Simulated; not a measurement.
# Pt: the effect of functional

Crystal: Pt.

```
Pt
1.0
     2.72335    0.00000    0.00000
    -1.36168    2.35849    0.00000
     0.00000    0.00000    4.72737
Pt
2
Cartesian
  0.0000 1.5723 1.1818
  1.3617 0.7862 3.5455
```

This isn't the form of Pt at room conditions, which is fcc.

The cell isn't the ideal one: volume scaled by 0.96.

Alike in all runs:

- Program: an electronic-structure code
- Task: single point
- Potentials or basis: all-electron LAPW, scalar-relativistic
- Cutoff: 282 eV (chosen from the basis error)
- Basis error allowed: 0.001 eV/atom
- k mesh: 11 × 11 × 6
- Occupations: fermi-dirac, width 0.05 eV
- Spin: no spin polarisation

| functional | pressure (GPa) |
| --- | --- |
| LDA | ? |
| PBEsol | -0.5 |
| r2SCAN | 4.4 |

Task: What does the run with functional LDA give?

Result: Pressure -5.8 GPa.

Runs at the PBE level aren't shown here.

Timing: 3 timed runs behind this (inputs of 2 atoms) needed 38 to 47 s of wall time each, on one thread of Intel Xeon at 2.7 GHz. The hosts were shared, so the times are rough. The program was a development build.
